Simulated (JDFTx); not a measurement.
# TaC (Fm-3m) in JDFTx: equation of state

Aim: energy against volume of TaC in PBEsol, for its equilibrium volume and stiffness.

Program: JDFTx 1.7.0 (patched build). These are calculated values, not measurements. Logs are shortened: lines on timing, memory, paths and dates and some standing lists are left out, and cuts for length are marked. The log counts tension as positive stress, the text compression.

## (1) The crystal as given

Symmetry: Fm-3m, No. 225, cubic system. The conventional cell has a = 4.446 Å, b = 4.446 Å, c = 4.446 Å, α = 90.00°, β = 90.00°, γ = 90.00°. Ta (site symmetry m-3m) has 6 C at 2.22 Å as nearest neighbours. Around C (site symmetry m-3m) lie 6 Ta at 2.22 Å.

## (2) Equation of state, PBEsol, 10.33 Å³/atom (volume scaled by 0.94)

The input, TaC.in:

```
lattice \
    0.0000000000     4.1151052518     4.1151052518 \
    4.1151052518     0.0000000000     4.1151052518 \
    4.1151052518     4.1151052518     0.0000000000
coords-type Lattice
ion Ta     0.0000000000     0.0000000000     0.0000000000 1
ion C      0.5000000000     0.5000000000     0.5000000000 1

ion-species pseudo/Ta.upf
ion-species pseudo/C.upf
elec-cutoff 41 328
elec-ex-corr gga-PBEsol
kpoint-folding 10 10 10
elec-smearing Fermi 0.0018374661
elec-n-bands 14
electronic-SCF nIterations 100 energyDiffThreshold 1e-09
electronic-minimize nIterations 30 energyDiffThreshold 1e-7
forces-output-coords Cartesian

dump-name run.$VAR
dump End Ecomponents EigStats BandEigs Kpoints Forces Stress
```

Potentials or basis: PseudoDojo-SR-PBEsol-0.4.1-standard with smoothed tails.

Launch:

```bash
$ jdftx -c 1 -i TaC.in -o TaC.out
```

The program printed:

```text
*************** JDFTx 1.7.0 (patched build) ***************

[... 9 lines left out ...]
---------- Initializing the Grid ----------
R =
[            0      4.11511      4.11511  ]
[      4.11511            0      4.11511  ]
[      4.11511      4.11511            0  ]
unit cell volume = 139.371
G =
[  -0.763429   0.763429   0.763429  ]
[   0.763429  -0.763429   0.763429  ]
[   0.763429   0.763429  -0.763429  ]
Minimum fftbox size, Smin = [  48  48  48  ]
Chosen fftbox size, S = [  48  48  48  ]

---------- Initializing tighter grid for wavefunction operations ----------
R =
[            0      4.11511      4.11511  ]
[      4.11511            0      4.11511  ]
[      4.11511      4.11511            0  ]
unit cell volume = 139.371
G =
[  -0.763429   0.763429   0.763429  ]
[   0.763429  -0.763429   0.763429  ]
[   0.763429   0.763429  -0.763429  ]
Minimum fftbox size, Smin = [  36  36  36  ]
Chosen fftbox size, S = [  36  36  36  ]

---------- Exchange Correlation functional ----------
Initalized PBEsol GGA exchange.
Initalized PBEsol GGA correlation.

---------- Setting up pseudopotentials ----------
Width of ionic core gaussian charges (only for fluid interactions / plotting) set to 0

Reading pseudopotential file 'pseudo/Ta.upf':
  'Ta' pseudopotential, 'PBESOL' functional
  Generated using ONCVPSP code by D. R. Hamann
  13 valence electrons, 4 orbitals, 8 projectors, 1001 radial grid points, with lMax = 3
    5S    l: 0   occupation:  2.0   eigenvalue: -2.683866
    5P    l: 1   occupation:  6.0   eigenvalue: -1.448529
    5D    l: 2   occupation:  3.0   eigenvalue: -0.133056
    6S    l: 0   occupation:  2.0   eigenvalue: -0.201047
  Core radius for overlap checks: 2.22 bohrs.

Reading pseudopotential file 'pseudo/C.upf':
  'C' pseudopotential, 'PBESOL' functional
  Generated using ONCVPSP code by D. R. Hamann
  4 valence electrons, 2 orbitals, 4 projectors, 1001 radial grid points, with lMax = 1
    2S    l: 0   occupation:  2.0   eigenvalue: -0.501565
    2P    l: 1   occupation:  2.0   eigenvalue: -0.192331
  Core radius for overlap checks: 1.21 bohrs.

Initialized 2 species with 2 total atoms.

Folded 1 k-points by 10x10x10 to 1000 k-points.

---------- Setting up k-points, bands, fillings ----------
Reduced to 47 k-points under symmetry.
Computing the number of bands and number of electrons
Calculating initial fillings.
nElectrons:  17.000000   nBands: 14   nStates: 47

----- Setting up reduced wavefunction bases (one per k-point) -----
average nbasis = 1747.415 , ideal nbasis = 1747.602

---------- Setting up ewald sum ----------
Optimum gaussian width for ewald sums = 1.869010 bohr.
Real space sum over 1331 unit cells with max indices [  5  5  5  ]
Reciprocal space sum over 2197 terms with max indices [  6  6  6  ]

---------- Allocating electronic variables ----------
Initializing wave functions:  linear combination of atomic orbitals
Ta pseudo-atom occupations:   s ( 2 2 )  p ( 6 )  d ( 3 )
C pseudo-atom occupations:   s ( 2 )  p ( 2 )
	FillingsUpdate:  mu: +0.791970820  nElectrons: 17.000000
LCAOMinimize: Iter:   0  F: -64.6915470320837329  |grad|_K:  8.786e-03  alpha:  1.000e+00
	FillingsUpdate:  mu: +0.798209369  nElectrons: 17.000000
LCAOMinimize: Iter:   1  F: -64.8419570112705799  |grad|_K:  7.227e-04  alpha:  3.124e-01  linmin: -5.021e-01  cgtest:  9.437e-01
LCAOMinimize: Encountered beta<0, resetting CG.
[... 7 lines of inner loops ...]
	FillingsUpdate:  mu: +0.796164815  nElectrons: 17.000000
LCAOMinimize: Iter:   5  F: -64.8428960961152541  |grad|_K:  3.148e-08  alpha:  9.343e-01  linmin: -8.045e-03  cgtest:  6.654e-02
LCAOMinimize: Encountered beta<0, resetting CG.
LCAOMinimize: Converged (|Delta F|<1.000000e-06 for 2 iters).

-------- Electronic minimization -----------
Will mix electronic density at each iteration.
	FillingsUpdate:  mu: +0.796164815  nElectrons: 17.000000
	FillingsUpdate:  mu: +0.782445464  nElectrons: 17.000000
SCF: Cycle:  0   F: -64.890357650880915   dF: -4.746e-02   |Residual|: 5.566e-02   |deigs|: 3.017e-02
	FillingsUpdate:  mu: +0.780245943  nElectrons: 17.000000
SCF: Cycle:  1   F: -64.891640099024613   dF: -1.282e-03   |Residual|: 2.450e-02   |deigs|: 7.216e-03
	FillingsUpdate:  mu: +0.777678623  nElectrons: 17.000000
SCF: Cycle:  2   F: -64.891838887212202   dF: -1.988e-04   |Residual|: 5.726e-03   |deigs|: 4.819e-03
	FillingsUpdate:  mu: +0.777237783  nElectrons: 17.000000
SCF: Cycle:  3   F: -64.891843455668791   dF: -4.568e-06   |Residual|: 1.646e-03   |deigs|: 7.528e-04
	FillingsUpdate:  mu: +0.777329464  nElectrons: 17.000000
SCF: Cycle:  4   F: -64.891844273571948   dF: -8.179e-07   |Residual|: 2.245e-04   |deigs|: 2.510e-04
	FillingsUpdate:  mu: +0.777314300  nElectrons: 17.000000
SCF: Cycle:  5   F: -64.891844351750905   dF: -7.818e-08   |Residual|: 1.121e-04   |deigs|: 3.998e-05
	FillingsUpdate:  mu: +0.777313251  nElectrons: 17.000000
SCF: Cycle:  6   F: -64.891844355573383   dF: -3.822e-09   |Residual|: 1.178e-04   |deigs|: 2.224e-05
	FillingsUpdate:  mu: +0.777312943  nElectrons: 17.000000
SCF: Cycle:  7   F: -64.891844365573661   dF: -1.000e-08   |Residual|: 1.520e-05   |deigs|: 6.942e-05
	FillingsUpdate:  mu: +0.777312829  nElectrons: 17.000000
SCF: Cycle:  8   F: -64.891844365774958   dF: -2.013e-10   |Residual|: 1.926e-05   |deigs|: 1.999e-05
	FillingsUpdate:  mu: +0.777313187  nElectrons: 17.000000
SCF: Cycle:  9   F: -64.891844365892894   dF: -1.179e-10   |Residual|: 1.222e-05   |deigs|: 6.500e-06
SCF: Converged (|Delta E|<1.000000e-09 for 2 iters).

Setting wave functions to eigenvectors of Hamiltonian

# Stress tensor in Cartesian coordinates [Eh/a0^3]:
[  -0.00074959            0            0  ]
[            0  -0.00074959            0  ]
[            0            0  -0.00074959  ]

# Ionic positions in lattice coordinates:
ion Ta   0.000000000000000   0.000000000000000   0.000000000000000 1
ion C   0.500000000000000   0.500000000000000   0.500000000000000 1

# Forces in Cartesian coordinates:
force Ta   0.000000000000000  -0.000000000000000  -0.000000000000000 1
force C  -0.000000000000000  -0.000000000000000   0.000000000000000 1

# Energy components:
   Eewald =      -58.4147697871518048
       EH =        6.8248348597916113
     Eloc =      -28.3899296729220225
      Enl =        4.3261498922960193
      Exc =      -16.9473869836688280
 Exc_core =        6.2427278219512514
       KE =       21.4666052728810328
-------------------------------------
     Etot =      -64.8917685968227431
       TS =        0.0000757690701495
-------------------------------------
        F =      -64.8918443658928936

IonicMinimize: Iter:   0  F: -64.891844365892894  |grad|_K:        nan
IonicMinimize: None of the convergence criteria satisfied after 0 iterations.

#--- Lowdin population analysis ---
# oxidation-state Ta +0.755
# oxidation-state C -0.708

Dumping 'run.eigStats' ...
	eMin: -1.738887 at state 0 ( [ +0.000000 +0.000000 +0.000000 ] spin 0 )
	HOMO: +0.775944 at state 2 ( [ +0.000000 +0.000000 +0.200000 ] spin 0 )
	mu  : +0.777313
	LUMO: +0.784292 at state 25 ( [ +0.000000 +0.300000 -0.400000 ] spin 0 )
	eMax: +1.258347 at state 45 ( [ +0.200000 +0.400000 -0.300000 ] spin 0 )
	HOMO-LUMO gap: +0.008349
	Optical gap  : +0.032574 at state 2 ( [ +0.000000 +0.000000 +0.200000 ] spin 0 )
Done!
[note: the HOMO, LUMO and gaps printed at the end count levels as full or empty at half filling, so they show a gap where a level is partly filled]
```

Run time: 88 s. Hardware: 1 thread of Arm Neoverse N1, shared host; peak memory 0.11 GiB.

Results:

```
Free energy            : -1765.7970 eV
Pressure               : 22.1 GPa
Band gap on the k mesh : none (metal or under the smearing width)
Loewdin charges        : Ta +0.76; C -0.71 e
```

## (3) Equation of state, PBEsol, 10.55 Å³/atom (volume scaled by 0.96)

TaC.in, as its differences from that of step 2:

```diff
@@ -1,5 +1,5 @@
 lattice \
-    0.0000000000     4.1151052518     4.1151052518 \
-    4.1151052518     0.0000000000     4.1151052518 \
-    4.1151052518     4.1151052518     0.0000000000
+    0.0000000000     4.1440858210     4.1440858210 \
+    4.1440858210     0.0000000000     4.1440858210 \
+    4.1440858210     4.1440858210     0.0000000000
 coords-type Lattice
```

Potentials or basis: PseudoDojo-SR-PBEsol-0.4.1-standard with smoothed tails.

Launch:

```bash
$ jdftx -c 1 -i TaC.in -o TaC.out
```

It took 88 s on 1 thread of Arm Neoverse N1, shared host; peak memory 0.11 GiB.

The run converged. Its results:

* Free energy: -1765.8455 eV
* Pressure: 13.3 GPa
* Band gap on the k mesh: none (metal or under the smearing width)
* Loewdin charges: Ta +0.77; C -0.72 e

## (4) Equation of state, PBEsol, 10.77 Å³/atom (volume scaled by 0.98)

TaC.in, as its differences from that of step 3:

```diff
@@ -1,5 +1,5 @@
 lattice \
-    0.0000000000     4.1440858210     4.1440858210 \
-    4.1440858210     0.0000000000     4.1440858210 \
-    4.1440858210     4.1440858210     0.0000000000
+    0.0000000000     4.1726666264     4.1726666264 \
+    4.1726666264     0.0000000000     4.1726666264 \
+    4.1726666264     4.1726666264     0.0000000000
 coords-type Lattice
```

Launch:

```bash
$ jdftx -c 1 -i TaC.in -o TaC.out
```

Run time: 93 s. Hardware: 1 thread of Arm Neoverse N1, shared host; peak memory 0.11 GiB.

Results (log left out):

```
Free energy            : -1765.8713 eV
Pressure               : 5.4 GPa
Band gap on the k mesh : none (metal or under the smearing width)
Loewdin charges        : Ta +0.78; C -0.73 e
```

## (5) Equation of state, PBEsol, 10.99 Å³/atom

TaC.in, as its differences from that of step 4:

```diff
@@ -1,5 +1,5 @@
 lattice \
-    0.0000000000     4.1726666264     4.1726666264 \
-    4.1726666264     0.0000000000     4.1726666264 \
-    4.1726666264     4.1726666264     0.0000000000
+    0.0000000000     4.2008611750     4.2008611750 \
+    4.2008611750     0.0000000000     4.2008611750 \
+    4.2008611750     4.2008611750     0.0000000000
 coords-type Lattice
```

Launch:

```bash
$ jdftx -c 1 -i TaC.in -o TaC.out
```

It took 93 s on 1 thread of Arm Neoverse N1, shared host; peak memory 0.12 GiB.

It converged, with:

```yaml
Free_energy: -1765.8765 eV
Pressure: -1.6 GPa
Band_gap_on_the_k_mesh: none (metal or under the smearing width)
Loewdin_charges: Ta +0.79; C -0.74 e
```

## (6) Equation of state, PBEsol, 11.21 Å³/atom (volume scaled by 1.02)

TaC.in, as its differences from that of step 5:

```diff
@@ -1,5 +1,5 @@
 lattice \
-    0.0000000000     4.2008611750     4.2008611750 \
-    4.2008611750     0.0000000000     4.2008611750 \
-    4.2008611750     4.2008611750     0.0000000000
+    0.0000000000     4.2286822586     4.2286822586 \
+    4.2286822586     0.0000000000     4.2286822586 \
+    4.2286822586     4.2286822586     0.0000000000
 coords-type Lattice
```

Potentials or basis: PseudoDojo-SR-PBEsol-0.4.1-standard with smoothed tails.

Launch:

```bash
$ jdftx -c 1 -i TaC.in -o TaC.out
```

It took 93 s on 1 thread of Arm Neoverse N1, shared host; peak memory 0.12 GiB.

The run converged. Its results:

```
Free energy            : -1765.8632 eV
Pressure               : -8.0 GPa
Band gap on the k mesh : none (metal or under the smearing width)
Loewdin charges        : Ta +0.80; C -0.75 e
```

## (7) Equation of state, PBEsol, 11.42 Å³/atom (volume scaled by 1.04)

TaC.in, as its differences from that of step 6:

```diff
@@ -1,5 +1,5 @@
 lattice \
-    0.0000000000     4.2286822586     4.2286822586 \
-    4.2286822586     0.0000000000     4.2286822586 \
-    4.2286822586     4.2286822586     0.0000000000
+    0.0000000000     4.2561420037     4.2561420037 \
+    4.2561420037     0.0000000000     4.2561420037 \
+    4.2561420037     4.2561420037     0.0000000000
 coords-type Lattice
```

Launch:

```bash
$ jdftx -c 1 -i TaC.in -o TaC.out
```

Run time: 97 s. Hardware: 1 thread of Arm Neoverse N1, shared host; peak memory 0.12 GiB.

It converged, with:

```yaml
Free_energy: -1765.8333 eV
Pressure: -13.8 GPa
Band_gap_on_the_k_mesh: none (metal or under the smearing width)
Loewdin_charges: Ta +0.81; C -0.76 e
```

## (8) Equation of state, PBEsol, 11.64 Å³/atom (volume scaled by 1.06)

TaC.in, as its differences from that of step 7:

```diff
@@ -1,5 +1,5 @@
 lattice \
-    0.0000000000     4.2561420037     4.2561420037 \
-    4.2561420037     0.0000000000     4.2561420037 \
-    4.2561420037     4.2561420037     0.0000000000
+    0.0000000000     4.2832519192     4.2832519192 \
+    4.2832519192     0.0000000000     4.2832519192 \
+    4.2832519192     4.2832519192     0.0000000000
 coords-type Lattice
```

Launch:

```bash
$ jdftx -c 1 -i TaC.in -o TaC.out
```

Run time: 97 s. Hardware: 1 thread of Arm Neoverse N1, shared host; peak memory 0.12 GiB.

Results (log left out):

```
Free energy            : -1765.7884 eV
Pressure               : -19.0 GPa
Band gap on the k mesh : none (metal or under the smearing width)
Loewdin charges        : Ta +0.82; C -0.77 e
```

## (9) Equation of state, PBEsol

Potentials or basis: PseudoDojo-SR-PBEsol-0.4.1-standard with smoothed tails.

This step only gathers the single runs of the series.

Results:

```
Equilibrium volume                      : 10.93 Å³/atom
Bulk modulus                            : 343 GPa
Pressure derivative of the bulk modulus : 4.2
```

Energy against volume, from the lowest point:
```csv
volume (Å³/atom),energy (meV/atom)
10.326,39.73
10.546,15.48
10.766,2.62
10.985,0.00
11.205,6.63
11.425,21.57
11.645,44.03
```
